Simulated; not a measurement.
## A series in volume scale on Li

All results are calculated. Periodic Kohn-Sham DFT of a crystal at fixed atoms, scaled to volume_scale times the given cell; pressure positive in compression, energy less spherical unpolarised free atoms, largest_vzz the field gradient of largest size among the nuclei.

The cell before it is scaled or strained (space group P6_3/mmc, No. 194):
```
CELL_PARAMETERS angstrom
3.11100 0.00000 0.00000
-1.55550 2.69420 0.00000
0.00000 0.00000 5.09300
ATOMIC_POSITIONS crystal
Li 0.33333 0.66667 0.25000
Li 0.66667 0.33333 0.75000
```

Settings of every row: method all-electron LAPW; functional PBE; relativity scalar; k mesh 15x15x8; filling fermi-dirac; smearing width 0.08 eV; basis error target 0.5 meV/atom; nucleus gaussian.

Atom start moment: 0 on all atoms.

```
row  volume scale  V (Å³/atom)  pressure (GPa)  energy less free atoms (eV/atom)
  1          0.94       20.063           0.127                            -1.907
  2          0.96        20.49          -0.162                            -1.907
  3          0.97       20.704               ?                                 ?
  4          0.98       20.917          -0.426                           -1.9062
  5          0.99        21.13          -0.549                           -1.9056
  6             1       21.344          -0.667                           -1.9047
  7          1.01       21.557           -0.78                           -1.9038
  8          1.02       21.771          -0.887                           -1.9027
  9          1.03       21.984           -0.99                           -1.9014
 10          1.04       22.198          -1.088                              -1.9
 11          1.06       22.625          -1.273                           -1.8968
```

Question: what pressure and energy less free atoms should row 3 give?

Worked fit of pressure. Take u = (V_r/V)^(2/3) − 1 with V_r = 21.45 Å³ an atom, which is twice the finite (Eulerian) strain; such expansions in the strain, on which the Birch-Murnaghan equation of state is built, carry the rest volume and the bulk modulus. The shown rows have u = 0.04557, 0.031, 0.01692, 0.01007, 0.00331, -0.00331, -0.00985, -0.01626, -0.02259, -0.03493. Least squares give pressure = −0.7237 + 16.989 × u + 36.68 × u² GPa; a straight line predicts inner rows, each left out in turn, worse (root mean square 0.016 against 0.00049 GPa). The rows lie off it by 0.000, 0.000, 0.000, 0.000, 0.000, 0.000, 0.000, 0.000, 0.001, -0.001. The pressure vanishes at u = 0.0393, or V = 20.25 Å³ an atom, and there the bulk modulus at fixed shape and fractions is B = −V dP/dV = (2/3)(1 + u) dP/du = 13.8 GPa. Letting shape and atoms relax would as a rule lower it, by much in layered, chain or molecular crystals. The withheld row has u = 0.02388, so the fit gives −0.7237 + 16.989 × (0.02388) + 36.68 × (0.02388)² = -0.297 GPa.

The calculation gave -0.297 GPa. The fit meets it to the printed digit.

Worked fit of energy less free atoms. Take u = (V_r/V)^(2/3) − 1 with V_r = 21.45 Å³ an atom, which is twice the finite (Eulerian) strain; such expansions in the strain, on which the Birch-Murnaghan equation of state is built, carry the rest volume and the bulk modulus. The shown rows have u = 0.04557, 0.031, 0.01692, 0.01007, 0.00331, -0.00331, -0.00985, -0.01626, -0.02259, -0.03493. Least squares give energy less free atoms = −1.90429 − 0.1468 × u + 1.922 × u² eV/atom; a straight line predicts inner rows, each left out in turn, worse (root mean square 0.00084 against 3.5e-05 eV/atom). The rows lie off it by 0.0000, 0.0000, 0.0000, 0.0000, 0.0001, 0.0000, 0.0000, 0.0000, 0.0000, 0.0000. Its lowest point lies at u = 0.0382, or V = 20.28 Å³ an atom, and the curvature there gives the bulk modulus at fixed shape and fractions, B = (4/9)(1 + u)² E″(u)/V = 14.5 GPa. Letting shape and atoms relax would as a rule lower it, by much in layered, chain or molecular crystals. The withheld row has u = 0.02388, so the fit gives −1.90429 − 0.1468 × (0.02388) + 1.922 × (0.02388)² = -1.9067 eV/atom.

The calculation gave -1.9067 eV/atom. The fit meets it to the printed digit.

Cost: 11 timed runs behind this (inputs of 2 atoms) took 2.3 to 3.4 s of wall time each (median 2.7 s), on one thread of Arm Neoverse V2 (where recorded). Some hosts were shared, so the times are rough. The program was a development build.
